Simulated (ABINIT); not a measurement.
Runs of ABINIT 10.8.3 (patched build) on Li2O. It takes space group Fm-3m (No. 225, cubic). The conventional cell has a = 4.654 Å, b = 4.654 Å, c = 4.654 Å, α = 90.00°, β = 90.00°, γ = 90.00°. O (site symmetry m-3m) is surrounded by 8 Li at 2.02 Å. Li (site symmetry -43m) is surrounded by 4 O at 2.02 Å. The cell comes from a database or a generator and needn't be the stable form of this composition.

```csv
share of exact exchange,gap on the mesh (eV)
0.35,8.20
0.25,7.26
0.05,5.41
0.15,(a)
```

Alike in all rows: task single point; level PBE0; potentials or basis SPMS NC PBE v1.0; no spin polarisation; cell as given; k mesh 6 × 6 × 6; cutoff (eV) 952; smearing fermi-dirac 0.05 eV.

Estimate the missing entries.

(a) 6.33.

Caveats: exact exchange is summed on a coarse mesh, which widens gaps by tenths of an eV.

A k mesh can miss the band edges.

Runs at the PBE level aren't shown here.

Timing: 4 timed runs behind this (PBE0 single point; inputs of 3 atoms) needed 1.7 to 4.3 min of wall time each, on 4 MPI ranks of Arm Neoverse V2. Launch command: `mpirun --bind-to none -np 4 abinit run.abi > log 2>&1`. The hosts were shared with other jobs.
